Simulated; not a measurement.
**Nb3SnS6: gradients and densities at the nuclei**

Aim: the electric field gradients, contact densities and, where there is spin, contact fields at the nuclei of Nb3SnS6, and how far they depend on positions and on the level of theory. The cell is a computed entry of the Materials Project. Planned: a single point, then r2SCAN, then PBE, rigid cores.

Computed with an electronic-structure code (DFT, PBE, plane-wave PAW, default files, scalar-relativistic, as far as a step names no other, unless a step's input says otherwise).

1 further run of the same task is left out (it didn't finish).

**1. Starting point**

Symmetry: P6_322, No. 182, hexagonal system. Conventional cell: a = 5.850 Å, b = 5.850 Å, c = 14.453 Å, α = 90.00°, β = 90.00°, γ = 120.00°. Nb (site symmetry 3) is surrounded by 6 S at 2.49 to 2.51 Å. Nb (site symmetry 32) has 6 S at 2.49 Å as nearest neighbours. Sn (site symmetry 32) has 6 S at 2.84 Å as nearest neighbours. Around S (site symmetry 1) lie 3 Nb at 2.49 to 2.51 Å and 1 Sn at 2.84 Å.

Coordinates:

```
Nb Sn S
1.0
     5.85017    0.00000    0.00000
    -2.92509    5.06640    0.00000
     0.00000    0.00000   14.45336
Nb Sn S
6 2 12
Direct
  0.33333 0.66667 0.99893
  0.00000 0.00000 0.00000
  0.66667 0.33333 0.00107
  0.33333 0.66667 0.50107
  0.00000 0.00000 0.50000
  0.66667 0.33333 0.49893
  0.33333 0.66667 0.25000
  0.66667 0.33333 0.75000
  0.66755 0.66728 0.39225
  0.66728 0.66755 0.60775
  0.00027 0.66755 0.89225
  0.66728 0.99973 0.89225
  0.66755 0.00027 0.10775
  0.33272 0.00027 0.39225
  0.00027 0.33272 0.60775
  0.33245 0.99973 0.60775
  0.99973 0.66728 0.10775
  0.33245 0.33272 0.89225
  0.99973 0.33245 0.39225
  0.33272 0.33245 0.10775
```

**2. Single point at the given positions**

Contents of input.yaml:

```yaml
crystal:
  lattice:
    - [5.8501732363, 0.0, 0.0]
    - [-2.9250866182, 5.0663986392, 0.0]
    - [0.0, 0.0, 14.45335667]
  atoms:
    - { symbol: Nb, position: [0.3333333333, 0.6666666667, 0.99893401] }
    - { symbol: Nb, position: [0.0, 0.0, 0.0] }
    - { symbol: Nb, position: [0.6666666667, 0.3333333333, 0.00106599] }
    - { symbol: Nb, position: [0.3333333333, 0.6666666667, 0.50106599] }
    - { symbol: Nb, position: [0.0, 0.0, 0.5] }
    - { symbol: Nb, position: [0.6666666667, 0.3333333333, 0.49893401] }
    - { symbol: Sn, position: [0.3333333333, 0.6666666667, 0.25] }
    - { symbol: Sn, position: [0.6666666667, 0.3333333333, 0.75] }
    - { symbol: S, position: [0.66755061, 0.66728447, 0.39225285] }
    - { symbol: S, position: [0.66728447, 0.66755061, 0.60774715] }
    - { symbol: S, position: [0.00026614, 0.66755061, 0.89225285] }
    - { symbol: S, position: [0.66728447, 0.99973386, 0.89225285] }
    - { symbol: S, position: [0.66755061, 0.00026614, 0.10774715] }
    - { symbol: S, position: [0.33271553, 0.00026614, 0.39225285] }
    - { symbol: S, position: [0.00026614, 0.33271553, 0.60774715] }
    - { symbol: S, position: [0.33244939, 0.99973386, 0.60774715] }
    - { symbol: S, position: [0.99973386, 0.66728447, 0.10774715] }
    - { symbol: S, position: [0.33244939, 0.33271553, 0.89225285] }
    - { symbol: S, position: [0.99973386, 0.33244939, 0.39225285] }
    - { symbol: S, position: [0.33271553, 0.33244939, 0.10774715] }
kpoints:
  mp_grid: { grid: [6, 6, 2] }
scf:
  occupations: { method: fermi_dirac, width: 0.05 }
hamiltonian:
  xc: pbe
  pseudopotentials: { kind: paw }
output:
  forces: true
  stress: true
  populations: true
  efg:
    quadrupole_moments_barn: { Nb: -0.32, Sn: -0.132, S: -0.0694 }
    contact_densities: true
```

The run is started by

```sh
$ dft run input.yaml --threads 1 --pin off --max-ram 2560MiB --backend cpu --events-out ev --progress --plain --runs-dir out
```

Output:

```text
Warning: RAYON_NUM_THREADS=1 ignored (pool sized by the plan → 1); use --threads N
Nb, Sn: output.efg is read without spin–orbit coupling, which moves field gradients at and beside such atoms by some per cent and up to a factor of two; PAW files take it under magnetization.noncollinear and magnetization.spin_orbit
Engine: dft, x86_64-unknown-linux-gnu
Pseudopotentials: kind: paw
Pseudopotential: Nb, paw, valence charge 13, recommended cutoff 420 eV (normal), Nb.paw
Pseudopotential: Sn, paw, valence charge 14, recommended cutoff 420 eV (normal), Sn.paw
Pseudopotential: S, paw, valence charge 6, recommended cutoff 420 eV (normal), S.paw
Functional definition: PBE
  parameter kappa = 0.804
  parameter beta = 0.06672455060314922
  exchange = pbe_x(kappa = kappa, mu = beta*pi^2/3)
  correlation = pbe_c(beta = beta)
Crystal: 20 atoms, lattice volume = 428.388 Å³
Basis set: ecut = 420 eV, 8341 PW (Γ), exchange–correlation on 80×80×200 points (8 copies of the dense FFT grid, shifted against one another)
Bands: 109, of which v1, the nominal top of the filled ones, is band 89 counted from 1 (88 counted from 0)
Symmetry: 12 space group operations
Space group: P6322 (ITA 182), of the structure as read, at distance tolerance 7.5e-5 Å
k-points: 14 of 72
Non-local potential: Nb, projectors of the file, l = 0: 3, l = 1: 2, l = 2: 2, l = 3: 1
Non-local potential: Sn, projectors of the file, l = 0: 2, l = 1: 2, l = 2: 2, l = 3: 2
Non-local potential: S, projectors of the file, l = 0: 2, l = 1: 2, l = 2: 2
PAW form: soft (Blöchl's): semilocal exchange-correlation on the pseudo side does not see the compensation charge
PAW one-centre angular grid: Nb, 590 points (default); XC on 64 Gauss nodes
PAW one-centre angular grid: Sn, 590 points (default); XC on 64 Gauss nodes
PAW one-centre angular grid: S, 110 points (default); XC on 64 Gauss nodes
Initial density: superposition of atomic densities (neutral atoms: chi_scale 0, normalization atom), corrected by the library's trained network
Initial wavefunctions: pseudopotential atomic-orbital guess
Functional: x = pbe(κ = 0.804, μ = 0.2195149727645171), c = pbe(β = 0.06672455060314922)
SCF iter   1: F=—  HF=-50208.273097 eV  |F-HF|=—  |Δ(HF+E_count)|=         —  Δρ=3.84e-3  dr2=4.78e-2  ethr=1.77e-3  ⟨swp⟩=6.0  Hψ=5704  notcnv=0  defer=35
preconditioner: auto → LDOS  [metal: Δε(μ)=0.049 eV  Ē_g=7.768 eV  σ=0.050 eV  W_gap=0.23  n_scr=94 (ndim 8)  ℏωp=18.8 eV  f_vac=0.087  D(μ)=8.32/eV (n_scr^D=50)  β→1.0]
SCF iter   2: F=—  HF=-50208.295633 eV  |F-HF|=—  |Δ(HF+E_count)|=   2.25e-2  Δρ=1.26e-3  dr2=2.31e-2  ethr=2.69e-5  ⟨swp⟩=2.0  Hψ=2830  notcnv=0  defer=188
SCF iter   3: F=—  HF=-50208.290977 eV  |F-HF|=—  |Δ(HF+E_count)|=   4.66e-3  Δρ=4.75e-4  dr2=1.94e-3  ethr=1.30e-5  ⟨swp⟩=2.0  Hψ=2092  notcnv=0  defer=188
SCF iter   4: F=—  HF=-50208.290758 eV  |F-HF|=—  |Δ(HF+E_count)|=   2.19e-4  Δρ=8.26e-5  dr2=3.66e-5  ethr=1.09e-6  ⟨swp⟩=2.0  Hψ=1973  notcnv=0  defer=188
SCF iter   5: F=—  HF=-50208.290787 eV  |F-HF|=—  |Δ(HF+E_count)|=   2.88e-5  Δρ=1.65e-5  dr2=1.02e-6  ethr=2.06e-8  ⟨swp⟩=2.0  Hψ=2096  notcnv=0  defer=188
SCF iter   6: F=-50208.290787 eV  HF=-50208.290787 eV  |F-HF|=1.02e-8  |Δ(HF+E_count)|=   5.23e-7  Δρ=4.62e-6  dr2=8.27e-8  ethr=5.62e-11  ⟨swp⟩=11.6  Hψ=7871  notcnv=0
SCF 1 converged in 6 iterations: F = -50208.290787 eV  dr2 = 8.27e-8
SCF converged after 6 iterations
Free energy (F): -50208.290787 eV
Harris-Foulkes:  -50208.290787 eV  (|F-HF|=1.02e-8)
Internal energy: -50208.223452 eV  (E = F + TS)
E sigma→0 (E₀):  -50208.257120 eV
Entropy (-TS):   -0.067335 eV (-3.367 meV/atom)
Fermi energy:    9.025469 eV
--- Per-component energies (eV) ---
  E_band       = -1199.244575
  E_kinetic    = 4021.360168
  E_local      = -12648.833595  (includes V_loc(G=0)·N_el)
  E_nonlocal   = 985.545986
  E_hartree    = 5183.253250
  E_xc         = -2990.080418
  E_vxc        = -2526.819349  (∫ρ·V_xc dr)
  E_paw        = -33905.733702  (= ΣΔE_a)
  E_vpaw       = -1397.001454  (= ΣTr[D̂ρ^β])
  E_aug_tail   = 0.000053  (compensation charges beyond the density's cutoff)
  E_ewald      = -10853.735195
  E_smearing   = -0.067335  (= −TS)
  E_closure    = 0.000000  (closes the sum)
  Σ components = -50208.290787   (vs F -50208.290787, Δ=0.00e0)
--- Forces (eV/Å), atoms counted from 1 ---
  atom   1  Nb     0.00000000     0.00000000    -0.00205904
  atom   2  Nb     0.00000000     0.00000000     0.00000000
  atom   3  Nb     0.00000000     0.00000000     0.00205904
  atom   4  Nb    -0.00000000    -0.00000000     0.00205904
  atom   5  Nb    -0.00000000    -0.00000000     0.00000000
  atom   6  Nb    -0.00000000    -0.00000000    -0.00205904
  atom   7  Sn     0.00000000     0.00000000     0.00000000
  atom   8  Sn    -0.00000000    -0.00000000     0.00000000
  atom   9  S      0.02660671     0.00832364     0.10424309
  atom  10  S     -0.00609487     0.02720390    -0.10424309
  atom  11  S      0.00609487     0.02720390     0.10424309
  atom  12  S      0.02051184    -0.01888026     0.10424309
  atom  13  S      0.02051184     0.01888026    -0.10424309
  atom  14  S     -0.02051184     0.01888026     0.10424309
  atom  15  S      0.02660671    -0.00832364    -0.10424309
  atom  16  S     -0.02051184    -0.01888026    -0.10424309
  atom  17  S     -0.02660671     0.00832364    -0.10424309
  atom  18  S     -0.02660671    -0.00832364     0.10424309
  atom  19  S     -0.00609487    -0.02720390     0.10424309
  atom  20  S      0.00609487    -0.02720390    -0.10424309
  max |Σ_I F_I| component: 2.78e-17 eV/Å
--- Stress (GPa, compression-positive) ---
       -0.469332       0.000000       0.000000
       -0.000000      -0.469332       0.000000
        0.000000      -0.000000       0.358435
  P = ⅓ Tr σ = -0.1934 GPa (-1.934 kbar)
--- PAW observables at the nuclei: V_zz in 10²¹ V/m², potentials from the cell's mean, atoms counted from 1 ---
  atom   1  Nb V_zz =    -3.953746   η = 0.0000   by run symmetry: allowed   C_q = +30.5924 MHz
            electrostatic potential = -6134.460675 V   contact ρ = 540903.213649 e/Å³
  atom   2  Nb V_zz =    -2.751188   η = 0.0000   by run symmetry: allowed   C_q = +21.2875 MHz
            electrostatic potential = -6134.434682 V   contact ρ = 540902.899669 e/Å³
  atom   3  Nb V_zz =    -3.953746   η = 0.0000   by run symmetry: allowed   C_q = +30.5924 MHz
            electrostatic potential = -6134.460675 V   contact ρ = 540903.213649 e/Å³
  atom   4  Nb V_zz =    -3.953746   η = 0.0000   by run symmetry: allowed   C_q = +30.5924 MHz
            electrostatic potential = -6134.460675 V   contact ρ = 540903.213649 e/Å³
  atom   5  Nb V_zz =    -2.751188   η = 0.0000   by run symmetry: allowed   C_q = +21.2875 MHz
            electrostatic potential = -6134.434682 V   contact ρ = 540902.899669 e/Å³
  atom   6  Nb V_zz =    -3.953746   η = 0.0000   by run symmetry: allowed   C_q = +30.5924 MHz
            electrostatic potential = -6134.460675 V   contact ρ = 540903.213649 e/Å³
  atom   7  Sn V_zz =    -2.284392   η = 0.0000   by run symmetry: allowed   C_q = +7.2912 MHz
            electrostatic potential = -8171.067362 V   contact ρ = 1236493.999967 e/Å³
  atom   8  Sn V_zz =    -2.284392   η = 0.0000   by run symmetry: allowed   C_q = +7.2912 MHz
            electrostatic potential = -8171.067362 V   contact ρ = 1236493.999967 e/Å³
  atom   9  S  V_zz =    +3.160229   η = 0.4717   by run symmetry: allowed   C_q = -5.3031 MHz
            electrostatic potential = -1635.261371 V   contact ρ = 19768.203992 e/Å³
  atom  10  S  V_zz =    +3.160229   η = 0.4717   by run symmetry: allowed   C_q = -5.3031 MHz
            electrostatic potential = -1635.261371 V   contact ρ = 19768.203991 e/Å³
  atom  11  S  V_zz =    +3.160229   η = 0.4717   by run symmetry: allowed   C_q = -5.3031 MHz
            electrostatic potential = -1635.261371 V   contact ρ = 19768.203991 e/Å³
  atom  12  S  V_zz =    +3.160229   η = 0.4717   by run symmetry: allowed   C_q = -5.3031 MHz
            electrostatic potential = -1635.261371 V   contact ρ = 19768.203992 e/Å³
  atom  13  S  V_zz =    +3.160229   η = 0.4717   by run symmetry: allowed   C_q = -5.3031 MHz
            electrostatic potential = -1635.261371 V   contact ρ = 19768.203992 e/Å³
  atom  14  S  V_zz =    +3.160229   η = 0.4717   by run symmetry: allowed   C_q = -5.3031 MHz
            electrostatic potential = -1635.261371 V   contact ρ = 19768.203992 e/Å³
  atom  15  S  V_zz =    +3.160229   η = 0.4717   by run symmetry: allowed   C_q = -5.3031 MHz
            electrostatic potential = -1635.261371 V   contact ρ = 19768.203992 e/Å³
  atom  16  S  V_zz =    +3.160229   η = 0.4717   by run symmetry: allowed   C_q = -5.3031 MHz
            electrostatic potential = -1635.261371 V   contact ρ = 19768.203992 e/Å³
  atom  17  S  V_zz =    +3.160229   η = 0.4717   by run symmetry: allowed   C_q = -5.3031 MHz
            electrostatic potential = -1635.261371 V   contact ρ = 19768.203992 e/Å³
  atom  18  S  V_zz =    +3.160229   η = 0.4717   by run symmetry: allowed   C_q = -5.3031 MHz
            electrostatic potential = -1635.261371 V   contact ρ = 19768.203992 e/Å³
  atom  19  S  V_zz =    +3.160229   η = 0.4717   by run symmetry: allowed   C_q = -5.3031 MHz
            electrostatic potential = -1635.261371 V   contact ρ = 19768.203991 e/Å³
  atom  20  S  V_zz =    +3.160229   η = 0.4717   by run symmetry: allowed   C_q = -5.3031 MHz
            electrostatic potential = -1635.261371 V   contact ρ = 19768.203991 e/Å³
--- Band table (eV; the first three rows and the last of 14) ---
  k-point 0: bands = ["-46.0342", "-46.0342", "-46.0012", "-46.0012", "-45.9910", "-45.9910", "-22.2247", "-22.2247", "-22.2247", "-22.2247", "-22.1788", "-22.1788", "-22.1732", "-22.1732", "-22.1732", "-22.1732", "-22.1022", "-22.1022", "-22.0838", "-22.0837", "-21.9674", "-21.9674", "-21.9674", "-21.9674", "-12.6233", "-12.6233", "-12.6233", "-12.6233", "-12.6127", "-12.6127", "-12.6127", "-12.6127", "-12.6041", "-12.6039", "-5.1661", "-5.0444", "-4.1240", "-3.9014", "-3.4463", "-3.4463", "-3.4258", "-3.4258", "-3.3015", "-3.3015", "-3.2780", "-3.2780", "1.1300", "1.8850", "3.1003", "3.7481", "3.7481", "3.8012", "3.8012", "3.9298", "4.2269", "4.4180", "4.5099", "4.5099", "4.8119", "4.8119", "4.8493", "4.9407", "4.9407", "5.0191", "5.0516", "5.0516", "5.5790", "5.8443", "6.0006", "6.1064", "6.1064", "6.2435", "6.2435", "6.3764", "6.3764", "6.4501", "6.4501", "6.8638", "6.9764", "7.2153", "7.2153", "7.2200", "7.2200", "8.7720", "9.2175", "9.2175", "9.2800", "9.2800", "9.5560", "9.9396", "10.6517", "10.6517", "10.7814", "10.8185", "10.8237", "10.8295", "10.9002", "10.9002", "11.4604", "11.4604", "11.4836", "11.4836", "11.5913", "11.5913", "11.6514", "11.6514", "12.2870", "12.2870", "12.5835"]
  k-point 1: bands = ["-46.0342", "-46.0342", "-46.0012", "-46.0012", "-45.9910", "-45.9910", "-22.2247", "-22.2247", "-22.2247", "-22.2247", "-22.1788", "-22.1788", "-22.1732", "-22.1732", "-22.1732", "-22.1732", "-22.1022", "-22.1022", "-22.0837", "-22.0837", "-21.9674", "-21.9674", "-21.9674", "-21.9674", "-12.6233", "-12.6233", "-12.6233", "-12.6233", "-12.6127", "-12.6127", "-12.6127", "-12.6127", "-12.6040", "-12.6040", "-5.1106", "-5.1106", "-4.0086", "-4.0086", "-3.4527", "-3.4527", "-3.4157", "-3.4157", "-3.3128", "-3.3128", "-3.2704", "-3.2704", "1.4385", "1.4385", "3.5597", "3.5597", "3.7036", "3.7036", "3.8401", "3.8401", "4.3501", "4.3501", "4.6457", "4.6457", "4.6996", "4.6996", "4.9531", "4.9531", "4.9971", "4.9971", "5.0345", "5.0345", "5.6012", "5.6012", "6.0863", "6.0863", "6.1470", "6.1470", "6.2578", "6.2578", "6.3637", "6.3637", "6.5066", "6.5066", "7.2141", "7.2141", "7.2200", "7.2200", "8.1299", "8.1299", "9.2354", "9.2354", "9.2898", "9.2898", "9.7878", "9.7878", "10.3151", "10.3151", "10.7974", "10.7974", "10.8291", "10.8291", "11.2623", "11.2623", "11.4712", "11.4712", "11.4723", "11.4723", "11.6199", "11.6199", "11.6837", "11.6837", "12.2293", "12.2293", "12.7232"]
  k-point 2: bands = ["-46.0319", "-46.0319", "-46.0021", "-46.0021", "-45.9923", "-45.9923", "-22.2560", "-22.2560", "-22.2424", "-22.2424", "-22.1729", "-22.1729", "-22.1337", "-22.1337", "-22.1270", "-22.1270", "-22.1050", "-22.1049", "-22.0869", "-22.0869", "-21.9975", "-21.9975", "-21.9743", "-21.9743", "-12.6233", "-12.6233", "-12.6233", "-12.6233", "-12.6127", "-12.6127", "-12.6127", "-12.6127", "-12.6040", "-12.6039", "-5.0566", "-4.9350", "-4.0794", "-3.8629", "-3.5454", "-3.5154", "-3.4984", "-3.4830", "-3.3542", "-3.3388", "-3.3116", "-3.3009", "1.1994", "1.8314", "3.1891", "3.6582", "3.7835", "3.8560", "3.9550", "3.9800", "4.0295", "4.0366", "4.3196", "4.6005", "4.6351", "4.8072", "4.8729", "5.0037", "5.2821", "5.4741", "5.4761", "5.5814", "5.6332", "5.7519", "5.8420", "5.9851", "5.9906", "6.2360", "6.3396", "6.4156", "6.4393", "6.4722", "6.6497", "6.6517", "6.9561", "7.0030", "7.0079", "7.0603", "7.4124", "8.4181", "8.8688", "8.9487", "9.0119", "9.1569", "9.4288", "9.5078", "10.5852", "10.7127", "10.9357", "11.0081", "11.1586", "11.1851", "11.1864", "11.3201", "11.3380", "11.3676", "11.5071", "11.5351", "11.5692", "11.6013", "11.7021", "11.7248", "12.2177", "12.2206", "12.4326"]
  k-point 13: bands = ["-46.0218", "-46.0218", "-46.0023", "-46.0023", "-46.0023", "-46.0023", "-22.2222", "-22.2222", "-22.2222", "-22.2222", "-22.2151", "-22.2151", "-22.1434", "-22.1434", "-22.1108", "-22.1108", "-22.1107", "-22.1107", "-22.0262", "-22.0262", "-22.0262", "-22.0262", "-22.0203", "-22.0203", "-12.6234", "-12.6234", "-12.6234", "-12.6234", "-12.6127", "-12.6127", "-12.6127", "-12.6127", "-12.6039", "-12.6039", "-4.1608", "-4.1608", "-4.0712", "-4.0712", "-4.0108", "-4.0108", "-3.5972", "-3.5972", "-3.5609", "-3.5609", "-3.5057", "-3.5057", "1.5961", "1.5961", "3.4591", "3.4591", "3.7516", "3.7516", "4.0430", "4.0430", "4.4447", "4.4447", "4.6214", "4.6214", "4.7443", "4.7443", "4.8941", "4.8941", "4.9527", "4.9527", "5.9045", "5.9045", "5.9856", "5.9856", "6.0255", "6.0255", "6.1131", "6.1131", "6.3335", "6.3335", "6.5785", "6.5785", "7.0720", "7.0720", "7.1061", "7.1061", "7.1130", "7.1130", "7.6385", "7.6385", "8.3068", "8.3068", "8.3430", "8.3430", "8.4227", "8.4227", "10.7631", "10.7631", "10.9637", "10.9637", "11.3097", "11.3097", "11.4173", "11.4173", "11.4349", "11.4349", "11.5327", "11.5327", "11.9132", "11.9132", "12.1547", "12.1547", "12.3135", "12.3135", "12.4654"]
--- Löwdin populations: 20 sites ---
  site symbol       q [e]
     0     Nb     12.6748
     1     Nb     12.6917
     2     Nb     12.6748
     3     Nb     12.6748
     4     Nb     12.6917
     5     Nb     12.6748
     6     Sn     13.4361
     7     Sn     13.4361
     8      S      6.1603
     9      S      6.1603
    10      S      6.1603
    11      S      6.1603
    12      S      6.1603
    13      S      6.1603
    14      S      6.1603
    15      S      6.1603
    16      S      6.1603
    17      S      6.1603
    18      S      6.1603
    19      S      6.1603
  spilling = 0.006302 (of n_electrons = 178.000000)
```

Wall time 49 s (1 thread of Intel Xeon Platinum 8488C (Sapphire Rapids), shared host); peak memory 0.96 GiB.

The run ends with no gap over 0.1 eV on the mesh, largest force 0.108 eV/Å, pressure -0.2 GPa.

Like atoms gathered into sites:

| site | atoms | first shell | V_zz (10²¹ V/m²) | η | C_Q (MHz) |
| --- | --- | --- | --- | --- | --- |
| Nb1 | 1, 3, 4, 6 | 6 S at 2.49–2.51 Å | -3.95 | 0.00 | 30.6 (⁹³Nb) |
| Nb2 | 2, 5 | 6 S at 2.49 Å | -2.75 | 0.00 | 21.3 (⁹³Nb) |
| Sn | 7, 8 | 6 S at 2.84 Å | -2.28 | 0.00 | – |
| S | 9, 10, 11, 12, … | 3 Nb at 2.49–2.51 Å, 1 Sn at 2.84 Å | 3.16 | 0.47 | -5.30 (³³S) |

V_zz is the principal component of the electric field gradient with the largest magnitude, η = (V_xx − V_yy)/V_zz and C_Q = eQV_zz/h. Q values from Pyykkö, Mol. Phys. 116, 1328 (2018). A dash under C_Q marks elements without a common quadrupolar isotope.

Direction of the V_zz axis (Cartesian unit vector):

```tsv
site	atom	x	y	z
Nb1	1	0.00	0.00	1.00
Nb2	2	0.00	0.00	1.00
Sn	7	0.00	0.00	1.00
S	9	0.85	0.04	0.53
```

[end of part 1 of 3]
